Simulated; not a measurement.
Te3Mo2S: competing structures

All numbers below come from DFT PBE, scalar-relativistic, plane waves, PAW. All cells share a 420 eV cutoff and Γ-centred k meshes spaced at most about 0.3 Å⁻¹ (about 0.25 or finer for metals, 2π included). Spin is collinear in cells that carry moments; the others ran without spin or lost their moments.

Formation energies are uncorrected and refer to the elements' standard structures at the same level.

All energies are static (0 K, no zero-point motion). Larger cells and other orderings weren't all tried, so the list isn't exhaustive. No dispersion correction is applied, so the spacing and binding between layers, chains or molecules are poorly described (P3m1), and this can change margins and order among such cells. These runs have no spin–orbit coupling, which can matter for Te. The reference forms of S and Te are held partly by dispersion forces, which this level lacks. Another magnetic order may lie lower.

Invented guesses and database cells were relaxed alike, and ends that match in structure, energy and magnetic state were merged. ΔE counts from the first row. Coordination counts S or Te atoms around Mo (for each partner element, those within 1.25 times its shortest distance or 1.15 times the sum of covalent radii, where it is the nearest in units of that sum or under 1.3). The ends were matched against large subsets of the Crystallography Open Database and the Materials Project, so a missing match doesn't prove that a structure is unreported.

```csv
#,reached from,type and space group,atoms,Å³/atom,coordination,ΔE (meV/atom),gap on mesh (eV),moments,in databases
1,a Materials Project cell,P3m1 (No. 156),12,34.2,Mo 6,0,0.00,none,Materials Project
2,random cell,P-6m2 (No. 187),6,26.4,Mo 6,466,0.00,none,no match
3,random cell,P6/mmm (No. 191),6,21.0,Mo 5,938,0.00,none,no match
4,random cell,P4/mmm (No. 123),6,27.9,Mo 4,1321,0.00,"opposed, unequal moments (Mo +2.6, Mo -2.2 μB)",no match
```

The lowest: Space group P3m1 (No. 156), trigonal, a = 3.454 Å, c = 39.700 Å. Around Te on its first site lie 3 Mo at 2.72 Å; around Te on its second site lie 3 Mo at 2.72 Å; Te on its third site is surrounded by 3 Mo at 2.72 Å; Mo on its first site has 6 Te at 2.72 Å and 6 Mo at 3.45 Å; S on its first site has 3 Mo at 2.49 Å; 7 more sites not described. Its energy over the elements is −0.36 eV/atom. A negative formation energy is needed for stability but isn't enough: competing phases decide. Materials Project cells can be hypothetical, and an observed structure of this formula, if there is one, may be missing.

```cif
data_structure
_symmetry_space_group_name_H-M 'P 1'
_symmetry_Int_Tables_number 1
_cell_length_a 3.4540
_cell_length_b 3.4540
_cell_length_c 39.7004
_cell_angle_alpha 90.000
_cell_angle_beta 90.000
_cell_angle_gamma 120.000
_cell_volume 410.17
loop_
_atom_site_label
_atom_site_type_symbol
_atom_site_fract_x
_atom_site_fract_y
_atom_site_fract_z
_atom_site_occupancy
Te1 Te 0.33333 0.66667 0.70825 1
Te2 Te 0.66667 0.33333 0.04915 1
Te3 Te 0.66667 0.33333 0.41821 1
Te4 Te 0.66667 0.33333 0.14228 1
Te5 Te 0.66667 0.33333 0.51135 1
Te6 Te 0.33333 0.66667 0.61517 1
Mo1 Mo 0.33333 0.66667 0.09569 1
Mo2 Mo 0.33333 0.66667 0.46480 1
Mo3 Mo 0.66667 0.33333 0.28071 1
Mo4 Mo 0.66667 0.33333 0.66173 1
S1 S 0.33333 0.66667 0.31806 1
S2 S 0.33333 0.66667 0.24335 1
```

The second: Space group P-6m2 (No. 187), hexagonal, a = 4.004 Å, c = 11.396 Å. Around Te on a site of symmetry -6m2 lie 2 Te at 2.96 Å; around Te on a site of symmetry 3m lie 3 Mo at 2.79 Å and 1 Te at 2.96 Å; Mo is surrounded by 1 Mo at 2.33 Å, 3 S at 2.59 Å and 3 Te at 2.79 Å; S is surrounded by 6 Mo at 2.59 Å. Counting S or Te atoms around Mo, the first and the second both have Mo 6. The second holds Te–Te units of three or more atoms (shortest 2.96 Å); in the first the shortest Te–Te distance is 3.45 Å. Shaken at random and relaxed again, row 1 came back. Cells without such a test can be saddle points.

```yaml
crystal:
  lattice:
    - [4.00389, 0.00000, 0.00000]
    - [-2.00194, 3.46747, 0.00000]
    - [0.00000, 0.00000, 11.39621]
  atoms:
    - { symbol: Te, position: [0.33333, 0.66667, 0.00000] }
    - { symbol: Te, position: [0.33333, 0.66667, 0.74005] }
    - { symbol: Te, position: [0.33333, 0.66667, 0.25995] }
    - { symbol: Mo, position: [0.66667, 0.33333, 0.39775] }
    - { symbol: Mo, position: [0.66667, 0.33333, 0.60225] }
    - { symbol: S, position: [0.00000, 0.00000, 0.50000] }
```

Some types were kept out of the candidates beforehand, so the set may lack a known form.
